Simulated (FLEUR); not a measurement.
# CdS (Greenockite) (P6_3mc) in FLEUR: a series of runs, part 2 of 2

FLEUR MaX-R8.1 (patched build s14).

**4. Equation of state, revPBE, 24.12 Å³/atom (volume scaled by 0.96)**

Changes to inp.xml since step 3:

```diff
@@ -24,3 +24,3 @@
       <xi:include xmlns:xi="http://www.w3.org/2001/XInclude" href="sym.xml"> </xi:include>
-      <bulkLattice scale="0.9795861087">
+      <bulkLattice scale="0.9864848297">
          <bravaisMatrix>
```

On the command line:

```sh
inpgen -f crystal.txt -profile fastHighL
# inp.xml edited to the form shown
fleur
```

Run time: 5.4 min. Hardware: 1 thread of Intel Xeon Platinum 8375C at 2.90GHz (Ice Lake), shared host; peak memory 0.11 GiB.

Results (log left out):

* Free energy: -326295.7918 eV
* Band gap on the k mesh: 1.43 eV, direct
* Valence electrons inside the program's atomic spheres: Cd 18.37; S 3.36 (radii Cd 2.45, S 1.84 bohr)

Caveat: the plane-wave cutoff is short for the semicore states, which can make moduli rough.

**5. Equation of state, revPBE, 25.12 Å³/atom**

Changes to inp.xml since step 4:

```diff
@@ -24,3 +24,3 @@
       <xi:include xmlns:xi="http://www.w3.org/2001/XInclude" href="sym.xml"> </xi:include>
-      <bulkLattice scale="0.9864848297">
+      <bulkLattice scale="1.0000000000">
          <bravaisMatrix>
```

On the command line:

```sh
inpgen -f crystal.txt -profile fastHighL
# inp.xml edited to the form shown
fleur
```

Wall time 7.6 min (1 thread of Intel Xeon Platinum 8375C at 2.90GHz (Ice Lake), shared host); peak memory 0.11 GiB.

The run converged. Its results:

- Free energy: -326295.9205 eV
- Band gap on the k mesh: 1.34 eV, direct
- Valence electrons inside the program's atomic spheres: Cd 18.33; S 3.35 (radii Cd 2.45, S 1.84 bohr)

Caveat: the plane-wave cutoff is short for the semicore states, which can make moduli rough.

**6. Equation of state, revPBE, 26.13 Å³/atom (volume scaled by 1.04)**

Changes to inp.xml since step 5:

```diff
@@ -24,3 +24,3 @@
       <xi:include xmlns:xi="http://www.w3.org/2001/XInclude" href="sym.xml"> </xi:include>
-      <bulkLattice scale="1.0000000000">
+      <bulkLattice scale="1.0131594038">
          <bravaisMatrix>
```

Potentials or basis: all-electron, FLAPW.

On the command line:

```sh
inpgen -f crystal.txt -profile fastHighL
# inp.xml edited to the form shown
fleur
```

It took 8.1 min on 1 thread of Intel Xeon Platinum 8375C at 2.90GHz (Ice Lake), shared host; peak memory 0.12 GiB.

It converged, with:

```
Free energy                                           : -326295.9838 eV
Band gap on the k mesh                                : 1.24 eV, direct
Valence electrons inside the program's atomic spheres : Cd 18.30; S 3.33 (radii Cd 2.45, S 1.84 bohr)
```

Caveat: the plane-wave cutoff is short for the semicore states, which can make moduli rough.

**7. Equation of state, revPBE, 26.63 Å³/atom (volume scaled by 1.06)**

Changes to inp.xml since step 6:

```diff
@@ -24,3 +24,3 @@
       <xi:include xmlns:xi="http://www.w3.org/2001/XInclude" href="sym.xml"> </xi:include>
-      <bulkLattice scale="1.0131594038">
+      <bulkLattice scale="1.0196128224">
          <bravaisMatrix>
```

On the command line:

```sh
inpgen -f crystal.txt -profile fastHighL
# inp.xml edited to the form shown
fleur
```

Run time: 6.8 min. Hardware: 1 thread of Intel Xeon Platinum 8375C at 2.90GHz (Ice Lake), shared host; peak memory 0.12 GiB.

It converged, with:

```yaml
Free_energy: -326295.9949 eV
Band_gap_on_the_k_mesh: 1.20 eV, direct
Valence_electrons_inside_the_program's_atomic_spheres: Cd 18.28; S 3.32 (radii Cd 2.45, S 1.84 bohr)
```

Caveat: the plane-wave cutoff is short for the semicore states, which can make moduli rough.

**8. Equation of state, revPBE**

This step only gathers the single runs of the series.

What came out:

```yaml
Equilibrium_volume: "26.84 Å³/atom (rough: see the caveat)"
Bulk_modulus_at_fixed_shape_and_positions: 49 GPa (rough)
```

Energy against volume, from the lowest point:
```
volume (Å³/atom)  energy (meV/atom)
          23.614              74.14
          24.116              50.77
          25.121              18.60
          26.126               2.77
          26.628               0.00
```

Caveat: the minimum lies near or beyond the end of the volumes run; the plane-wave cutoff is short for the semicore states, which can make moduli rough; the cell was scaled at fixed shape and fractional positions, which overstates the stiffness of a crystal with free parameters, most of all of layers and chains.

**9. How close it comes**

Step 2. A measured gap of CdS is 2.5809 eV (quoted in “Isotope dependence of band-gap energy”, 2008, arxiv:0807.2152); the calculated 1.34 eV misses it by -1.25 eV. Spin-orbit coupling on Cd is left out. The value is that of revPBE, without temperature or zero-point motion. Semilocal functionals fall short of measured gaps as a rule.
